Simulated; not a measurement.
Calculation log, SnSb (Fm-3m) (elastic constants by finite strains)

Level of theory: PBEsol, PAW on the program's default frozen-core files (fitted under PBE), scalar-relativistic.

Cell and atoms were relaxed beforehand by PAW with this functional.

Command:

```sh
dft run input.yaml --threads 1 --pin off --max-ram 2048MiB --backend cpu --events-out ev --progress --plain --runs-dir out
```

Input:

```yaml
crystal:
  lattice:
    - [0.0, 3.04374813762, 3.04374813762]
    - [3.04374813762, 0.0, 3.04374813762]
    - [3.04374813762, 3.04374813762, 0.0]
  atoms:
    - { symbol: Sn, position: [0.0, 0.0, 0.0] }
    - { symbol: Sb, position: [0.5, 0.5, 0.5] }
kpoints:
  mp_grid: { grid: [12, 12, 12] }
scf:
  occupations: { method: fermi_dirac, width: 0.05 }
hamiltonian:
  xc: pbesol
  pseudopotentials: { kind: paw }
elastic:
  mode: relaxed_ion
  stencil: two_point
  amplitude: 0.04
```

Output:

```
Warning: RAYON_NUM_THREADS=1 ignored (pool sized by the plan → 1); use --threads N
Engine: dft, x86_64-unknown-linux-gnu
Pseudopotentials: kind: paw
Pseudopotential: Sn, paw, valence charge 14, recommended cutoff 420 eV (normal), Sn.paw
Pseudopotential: Sb, paw, valence charge 15, recommended cutoff 420 eV (normal), Sb.paw
Functional definition: PBEsol
  exchange = pbesol_x
  correlation = pbesol_c
Crystal: 2 atoms, lattice volume = 56.397 Å³
Basis set: ecut = 420 eV, 1067 PW (Γ), exchange–correlation on 60×60×60 points (8 copies of the dense FFT grid, shifted against one another)
Bands: 19, of which v1, the nominal top of the filled ones, is band 15 counted from 1 (14 counted from 0)
Symmetry: 48 space group operations
Space group: Fm-3m (ITA 225), of the structure as read, at distance tolerance 3.8e-5 Å
k-points: 72 of 1728
Non-local potential: Sn, projectors of the file, l = 0: 2, l = 1: 2, l = 2: 2, l = 3: 2
Non-local potential: Sb, projectors of the file, l = 0: 2, l = 1: 2, l = 2: 2, l = 3: 2
PAW form: soft (Blöchl's): semilocal exchange-correlation on the pseudo side does not see the compensation charge
[... 120 lines left out ...]
       143.071     19.675     19.675      0.000      0.000     -0.000
        19.675    143.071     19.675     -0.000      0.000      0.000
        19.675     19.675    143.071     -0.000      0.000      0.000
        -0.000      0.000      0.000     11.905     -0.000     -0.000
        -0.000      0.000      0.000      0.000     11.905      0.000
        -0.000      0.000      0.000     -0.000     -0.000     11.905
  reference stress σ⁰ (GPa):      0.032      0.032      0.032      0.000      0.000     -0.000
  C* (energy form; C + prestress term) asymmetry max|C*_kj − C*_jk| = 1.066e-14 GPa — a small one proves nothing (zero by symmetry where the batch's group is 432, −43m or m−3m); a large one is finite-difference/SCF noise where ...
  moduli (Voigt/Reuss/Hill, GPa): K = 60.81/60.81/60.81   G = 31.82/17.58/24.70   E = 65.27   ν = 0.321
  mechanically stable: yes (min eigenvalue of sym C = 11.90 GPa)
  strain η (Voigt 11):  stress-route row diagonal C_11 = 143.07 GPa, energy-path curvature d²(F+E_count+ΔE)/dδ²/Ω₀ = 140.29 GPa
         δ    σ_11 (GPa)             F (eV)   n_scf  n_hpsi   n_pw
    -4.000e-2      -7.0329      -12357.8679123      10   70802   1074   relax 0 steps, max|allowed force component| 7.65e-29 eV/Å
     4.000e-2       4.4127      -12357.8791994       9   62838   1163   relax 0 steps, max|allowed force component| 6.71e-30 eV/Å
  strain η (Voigt 23):  stress-route row diagonal C_44 = 11.90 GPa, energy-path curvature d²(F+E_count+ΔE)/dδ²/Ω₀ = 11.12 GPa
         δ    σ_23 (GPa)             F (eV)   n_scf  n_hpsi   n_pw
    -4.000e-2      -0.4762      -12357.9099295      10  117192   1117   relax 0 steps, max|allowed force component| 9.15e-29 eV/Å
     4.000e-2       0.4762      -12357.9099295      10  110800   1117   relax 0 steps, max|allowed force component| 5.68e-29 eV/Å
```

Self-consistency was reached.

Elastic constants:

Elastic constants of a crystal by Kohn-Sham DFT: slopes of the stress over finite engineering strains of the given cell, Voigt indices, Cartesian axes as in the input.

```
Pressure at rest         : -0.032 GPa
Least elastic eigenvalue : 11.9 GPa
Elastically stable       : yes
```

```csv
index,elastic (GPa)
11,143.1
12,19.68
44,11.9
```

**Elastic moduli**

Hill averages of a grain aggregate, Debye temperature from the mean sound speed over directions.

- Bulk modulus: 60.81 GPa
- Shear modulus: 24.7 GPa
- Young modulus: 65.27 GPa
- Poisson ratio: 0.3211
- Bulk over shear modulus: 2.462
- Elastic anisotropy index: 4.051
- Least young modulus: 33.53 GPa
- Largest young modulus: 138.3 GPa
- Longitudinal sound speed: 3639 m/s
- Transverse sound speed: 1868 m/s
- Elastic debye temperature: 189.6 K
- Linear compressibility (x, y, z): 5.482, 5.482, 5.482 1/TPa
- Zener ratio: 0.193
- Cauchy pressure: 7.77 GPa

### Strained cells

Stress of each strained cell less that at rest, tension positive.

```tsv
strain component	strain	stress xx (GPa)	stress yy (GPa)	stress zz (GPa)	stress yz (GPa)	stress xz (GPa)	stress xy (GPa)	relaxation steps
xx	-0.04	-7.065	-0.8806	-0.8806	0	0	0	0
xx	0.04	4.38	0.6935	0.6935	0	0	0	0
yz	-0.04	-0.0208	-0.004	-0.004	-0.4762	0	0	0
yz	0.04	-0.0208	-0.004	-0.004	0.4762	0	0	0
```

Caveats: frozen-core PAW files fitted under PBE, their cores solved anew for the functional of the run; responses of metals move with mesh and smearing; the softest shear constant rests on one k mesh, and a soft shear can herald a distortion on cooling; settings unsound, results are not properties of the crystal.

Time and hardware: 35 s on 1 thread of Intel(R) Xeon(R) 6975P-C (Granite Rapids) (shared host), peak memory 0.59 GiB.
